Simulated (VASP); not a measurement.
# ZnCdSe2 (P-4m2) in VASP: a series of runs, part 2 of 2

VASP 6.6.1.

**3. Band structure, PBE**

File POSCAR:

```
ZnCdSe2
1.0
    4.1504522600      0.0000000000      0.0000000000
    0.0000000000      4.1504522600      0.0000000000
    0.0000000000      0.0000000000      5.9619723100
Cd Se Zn
1 2 1
Direct
    0.0000000000      0.0000000000      0.0000000000
    0.5000000000      0.0000000000      0.2739225900
    0.0000000000      0.5000000000      0.7260774100
    0.5000000000      0.5000000000      0.5000000000
```

File INCAR.step1:

```
SYSTEM = ZnCdSe2
PREC = Accurate ; ENCUT = 600
EDIFF = 1E-6 ; ISMEAR = -1
SIGMA = 0.05 ; LREAL = .False.
LASPH = .True. ; NELM = 80
ALGO = Normal ; ISIF = 2
LWAVE = .False. ; LCHARG = .True.
GGA = PE
```

File KPOINTS.step1:

```
Automatic mesh
0
Gamma
  5 5 4
  0 0 0
```

File INCAR.step2:

```
SYSTEM = ZnCdSe2
PREC = Accurate ; ENCUT = 600
EDIFF = 1E-6 ; ISMEAR = 0
SIGMA = 0.05 ; LREAL = .False.
LASPH = .True. ; NELM = 80
ALGO = Normal ; ISIF = 2
LWAVE = .False. ; LCHARG = .False.
GGA = PE ; ICHARG = 11
```

File KPOINTS.step2:

```
path GXMGZRAZ,XR,MA
20
line-mode
reciprocal
 0.0000000000  0.0000000000  0.0000000000  G
 0.0000000000  0.5000000000  0.0000000000  X

 0.0000000000  0.5000000000  0.0000000000  X
 0.5000000000  0.5000000000  0.0000000000  M

 0.5000000000  0.5000000000  0.0000000000  M
 0.0000000000  0.0000000000  0.0000000000  G

 0.0000000000  0.0000000000  0.0000000000  G
 0.0000000000  0.0000000000  0.5000000000  Z

 0.0000000000  0.0000000000  0.5000000000  Z
 0.0000000000  0.5000000000  0.5000000000  R

 0.0000000000  0.5000000000  0.5000000000  R
 0.5000000000  0.5000000000  0.5000000000  A

 0.5000000000  0.5000000000  0.5000000000  A
 0.0000000000  0.0000000000  0.5000000000  Z

 0.0000000000  0.5000000000  0.0000000000  X
 0.0000000000  0.5000000000  0.5000000000  R

 0.5000000000  0.5000000000  0.0000000000  M
 0.5000000000  0.5000000000  0.5000000000  A
```

Potentials or basis: VASP PAW PBE potentials, release 64 (Cd, Se, Zn).

Run with:

```sh
cat potpaw_PBE.64/Cd/POTCAR potpaw_PBE.64/Se/POTCAR potpaw_PBE.64/Zn/POTCAR > POTCAR
cp INCAR.step1 INCAR
cp KPOINTS.step1 KPOINTS
mpirun -np 1 vasp_std > vasp.out
cp INCAR.step2 INCAR
cp KPOINTS.step2 KPOINTS
mpirun -np 1 vasp_std > vasp.out
```

OUTCAR:

```text
SYSTEM = ZnCdSe2
   PREC = Accurate
   ENCUT = 600
   EDIFF = 1E-6
   ISMEAR = 0
   LREAL = .False.
   LASPH = .True.
   NELM = 80
   ISIF = 2
   GGA = PE
   ICHARG = 11

 ion  position               nearest neighbor table
   1  0.000  0.000  0.000-   2 2.64   3 2.64   3 2.64   2 2.64
   2  0.500  0.000  0.274-   4 2.47   4 2.47   1 2.64   1 2.64
   3  0.000  0.500  0.726-   4 2.47   4 2.47   1 2.64   1 2.64
   4  0.500  0.500  0.500-   2 2.47   3 2.47   2 2.47   3 2.47

  LATTYP: Found a simple tetragonal cell.
 ALAT       =     4.1504522600
 C/A-ratio  =     1.4364632904

  Lattice vectors:

 A1 = (   4.1504522600,   0.0000000000,   0.0000000000)
 A2 = (   0.0000000000,   4.1504522600,   0.0000000000)
 A3 = (   0.0000000000,   0.0000000000,   5.9619723100)

Analysis of symmetry for initial positions (statically):
=====================================================================
 Subroutine PRICEL returns:
 Original cell was already a primitive cell.

 Routine SETGRP: Setting up the symmetry group for a
 simple tetragonal supercell.

 Subroutine GETGRP returns: Found  8 space group operations
 (whereof  8 operations were pure point group operations)
 out of a pool of 16 trial point group operations.

The static configuration has the point symmetry D_2d.

Analysis of symmetry for dynamics (positions and initial velocities):
=====================================================================
 Subroutine PRICEL returns:
 Original cell was already a primitive cell.

 Routine SETGRP: Setting up the symmetry group for a
 simple tetragonal supercell.

 Subroutine GETGRP returns: Found  8 space group operations
 (whereof  8 operations were pure point group operations)
 out of a pool of 16 trial point group operations.

The dynamic configuration has the point symmetry D_2d.

 Subroutine INISYM returns: Found  8 space group operations
 (whereof  8 operations are pure point group operations),
 and found     1 'primitive' translations

----------------------------------------------------------------------------------------

                                     Primitive cell

  volume of cell :     102.7024

  direct lattice vectors                    reciprocal lattice vectors
     4.150452260  0.000000000  0.000000000     0.240937598  0.000000000  0.000000000
     0.000000000  4.150452260  0.000000000     0.000000000  0.240937598  0.000000000
     0.000000000  0.000000000  5.961972310     0.000000000  0.000000000  0.167729729

  length of vectors
     4.150452260  4.150452260  5.961972310     0.240937598  0.240937598  0.167729729

  position of ions in fractional coordinates (direct lattice)
     0.000000000  0.000000000  0.000000000
     0.500000000  0.000000000  0.273922590
     0.000000000  0.500000000  0.726077410
     0.500000000  0.500000000  0.500000000

  ion indices of the primitive-cell ions
   primitive index   ion index
                 1           1
                 2           2
                 3           3
                 4           4

----------------------------------------------------------------------------------------

 KPOINTS: path GXMGZRAZ,XR,MA

Interpolating k-points between supplied coordinates.

 Line segments in fractional coordinates (reciprocal lattice):
    0.000000  0.000000  0.000000  ...  0.000000  0.500000  0.000000
    0.000000  0.500000  0.000000  ...  0.500000  0.500000  0.000000
    0.500000  0.500000  0.000000  ...  0.000000  0.000000  0.000000
    0.000000  0.000000  0.000000  ...  0.000000  0.000000  0.500000
    0.000000  0.000000  0.500000  ...  0.000000  0.500000  0.500000
    0.000000  0.500000  0.500000  ...  0.500000  0.500000  0.500000
    0.500000  0.500000  0.500000  ...  0.000000  0.000000  0.500000
    0.000000  0.500000  0.000000  ...  0.000000  0.500000  0.500000
    0.500000  0.500000  0.000000  ...  0.500000  0.500000  0.500000

 Generated    20 points on each line segment, for a total of    180 k-points:

 Following reciprocal coordinates:
            Coordinates               Weight
  0.000000  0.000000  0.000000      0.005556
  0.000000  0.026316  0.000000      0.005556
  0.000000  0.052632  0.000000      0.005556
  0.000000  0.078947  0.000000      0.005556
  0.000000  0.105263  0.000000      0.005556
  0.000000  0.131579  0.000000      0.005556
[... 16 lines left out ...]
  0.052632  0.500000  0.000000      0.005556
  0.078947  0.500000  0.000000      0.005556
 [... further k-points ...]
   k-points           NKPTS =    180   k-points in BZ     NKDIM =    180   number of bands    NBANDS=     22
   number of dos      NEDOS =    301   number of ions     NIONS =      4
   total plane-waves  NPLWV =  62208
   dimension x,y,z NGX =    36 NGY =   36 NGZ =   48
   dimension x,y,z NGXF=    72 NGYF=   72 NGZF=   96
   ions per type =               1   2   1
   NGX,Y,Z   is equivalent  to a cutoff of  14.42, 14.42, 13.38 a.u.
   NGXF,Y,Z  is equivalent  to a cutoff of  28.84, 28.84, 26.77 a.u.
 SYSTEM =  ZnCdSe2
   PREC   = accura    normal or accurate (medium, high low for compatibility)
   ISTART =      0    job   : 0-new  1-cont  2-samecut
   ICHARG =     11    charge: 1-file 2-atom 10-const
   ISPIN  =      1    spin polarized calculation?
   LNONCOLLINEAR =      F non collinear calculations
   LSORBIT =      F    spin-orbit coupling
   LASPH  =      T    aspherical Exc in radial PAW
   ENCUT  =  600.0 eV  44.10 Ry    6.64 a.u.   8.29  8.29 11.91*2*pi/ulx,y,z
   NELM   =     80;   NELMIN=  2; NELMDL=  0     # of ELM steps
   EDIFF  = 0.1E-05   stopping-criterion for ELM
   LREAL  =      F    real-space projection
   EDIFFG = 0.1E-04   stopping-criterion for IOM
   NSW    =      0    number of steps for IOM
   IBRION =     -1    ionic relax: 0-MD 1-quasi-New 2-CG
   NFREE  =      0    steps in history (QN), initial steepest desc. (CG)
   ISIF   =      2    stress and relaxation
   ISYM   =      2    0-nonsym 1-usesym 2-fastsym
   POTIM  = 0.5000    time-step for ionic-motion
   TEBEG  =    0.0;   TEEND  =   0.0 temperature during run
   PSTRESS=    0.0 pullay stress
   NELECT =      36.0000    total number of electrons
   NUPDOWN=      -1.0000    fix difference up-down
   EMIN   =  10.00;   EMAX   =-10.00  energy-range for DOS
   EFERMI =   0.00;   METHOD = LEGACY
   ISMEAR =     0;   SIGMA  =   0.05  broadening in eV -4-tet -1-fermi 0-gaus
   EFERMI_NEDOS =   21; number of points for ismear=-14 and -15
   IALGO  =     38    algorithm
   IMIX   =      4    mixing-type and parameters
     AMIX     =   0.40;   BMIX     =  1.00
     AMIX_MAG =   1.60;   BMIX_MAG =  1.00
  volume/ion in A,a.u.               =      25.68       173.27
  Fermi-wavevector in a.u.,A,eV,Ry     =   1.154291  2.181294 18.128243  1.332388
  Thomas-Fermi vector in A             =   2.290929
   LORBIT       =      0    0 simple, 1 ext, 2 COOP (PROOUT), +10 PAW based schemes
   GGA     = PE    functional components
   LHFCALC =     F    Hartree Fock is set to
   AEXX    =    0.0000 exact exchange contribution
   IVDW    =     0    specifies the selected vdW correction
   LEPSILON=     F    determine dielectric tensor
   LRPA    =     F    only Hartree local field effects (RPA)
 non-spin polarized calculation
 Gauss-broadening in eV      SIGMA  =   0.05
  energy-cutoff  :      600.00
  volume of cell :      102.70
 maximum number of plane-waves:      3464
 NGX is ok and might be reduce to    36

 number of electron      36.0000011 magnetization

 Free energy of the ion-electron system (eV)
  ---------------------------------------------------
  ext. energy  EPLUGINS =         0.00000000
  ---------------------------------------------------
  free energy    TOTEN  =       -11.02604401 eV

  energy without entropy =      -11.02604401  energy(sigma->0) =      -11.02604401

 E-fermi :   1.4826     XC(G=0):  -9.0486

 val. band max:        1.2112317033   @ k =   0.0000   0.0000   0.0000
 cond. band min:       1.9942911520   @ k =   0.0000   0.0000   0.0000
 fundamental gap:      0.7830594487
 Fermi energy:         1.4826333898

 k-point     1 :       0.0000    0.0000    0.0000
  band No.  band energies     occupation
      1     -11.6744      2.00000
      2     -10.9050      2.00000
      3      -6.6432      2.00000
      4      -6.6432      2.00000
      5      -6.5200      2.00000
      6      -6.4949      2.00000
[... 574 lines left out ...]
      6      -6.4223      2.00000
[... 14 lines left out ...]
     21       6.5041      0.00000
     22       7.0666      0.00000

 [... further k-points ...]

------------------------ aborting loop because EDIFF is reached ----------------------------------------

  FORCE on cell =-STRESS in cart. coord.  units (eV):
  Direction    XX          YY          ZZ          XY          YZ          ZX
  --------------------------------------------------------------------------------------
  -------------------------------------------------------------------------------------
  Total        2.4424881      2.4424881      0.9125425      0.0000000      0.0000000      0.0000000
  in kB       38.1032686     38.1032686     14.2358332      0.0000000      0.0000000      0.0000000
  external PRESSURE =      30.1474568 kB  Pullay stress =       0.0000000 kB

 VOLUME and BASIS-vectors are now :
 -----------------------------------------------------------------------------
  energy-cutoff  :      600.00
  volume of cell :      102.70
      direct lattice vectors                 reciprocal lattice vectors
     4.150452260  0.000000000  0.000000000     0.240937598  0.000000000  0.000000000
     0.000000000  4.150452260  0.000000000     0.000000000  0.240937598  0.000000000
     0.000000000  0.000000000  5.961972310     0.000000000  0.000000000  0.167729729

 POSITION                                       TOTAL-FORCE (eV/Angst)
 -----------------------------------------------------------------------------------
      0.00000      0.00000      0.00000        -0.000000      0.000000      0.000000
      2.07523      0.00000      1.63312         0.000000      0.000000      0.123524
      0.00000      2.07523      4.32885         0.000000      0.000000     -0.123524
      2.07523      2.07523      2.98099         0.000000     -0.000000      0.000000
 -----------------------------------------------------------------------------------
    total drift:                                0.000000      0.000000      0.000000

  FREE ENERGIE OF THE ION-ELECTRON SYSTEM (eV)
  ---------------------------------------------------
  free  energy   TOTEN  =       -11.0260440077 eV

  energy  without entropy=      -11.0260440077  energy(sigma->0) =      -11.02604401
```

Wall time 5.1 min (1 thread of AMD EPYC 7R13 (Zen 3), shared host); peak memory 0.63 GiB.

Results:

```
Band gap on the k mesh  : 0.78 eV, direct
Band gap along the path : 0.78 eV, direct
```

Levels at the corners of the path, in eV from the valence-band top:
```
point  band 15  band 16  band 17  band 18  band 19  band 20  band 21  band 22
    Γ    -2.03    -0.16     0.00     0.00     0.78     3.17     3.57     5.88
    X    -2.50    -2.11    -1.07    -0.62     3.57     4.12     5.71     5.77
    X    -2.50    -2.11    -1.07    -0.62     3.57     4.12     5.71     5.77
    M    -2.13    -2.00    -2.00    -1.89     3.03     3.03     3.25     3.86
    M    -2.13    -2.00    -2.00    -1.89     3.03     3.03     3.25     3.86
    Γ    -2.03    -0.16     0.00     0.00     0.78     3.17     3.57     5.88
    Γ    -2.03    -0.16     0.00     0.00     0.78     3.17     3.57     5.88
    Z    -1.42    -1.42    -0.85    -0.85     3.27     3.66     4.09     4.16
    Z    -1.42    -1.42    -0.85    -0.85     3.27     3.66     4.09     4.16
    R    -1.06    -0.87    -0.81    -0.57     2.28     2.43     5.95     6.42
    R    -1.06    -0.87    -0.81    -0.57     2.28     2.43     5.95     6.41
    A    -2.58    -2.39    -2.39    -2.39     4.96     5.28     5.28     5.35
    A    -2.58    -2.39    -2.39    -2.39     4.96     5.28     5.28     5.35
    Z    -1.42    -1.42    -0.85    -0.85     3.27     3.66     4.09     4.16
    X    -2.50    -2.11    -1.07    -0.62     3.57     4.12     5.71     5.77
    R    -1.06    -0.87    -0.81    -0.57     2.28     2.43     5.95     6.40
    M    -2.13    -2.00    -2.00    -1.89     3.03     3.03     3.25     3.86
    A    -2.58    -2.39    -2.39    -2.39     4.96     5.28     5.28     5.35
```

Caveat: the log is that of the step along the path at fixed density, whose energy, stress, charges and moments have no meaning.
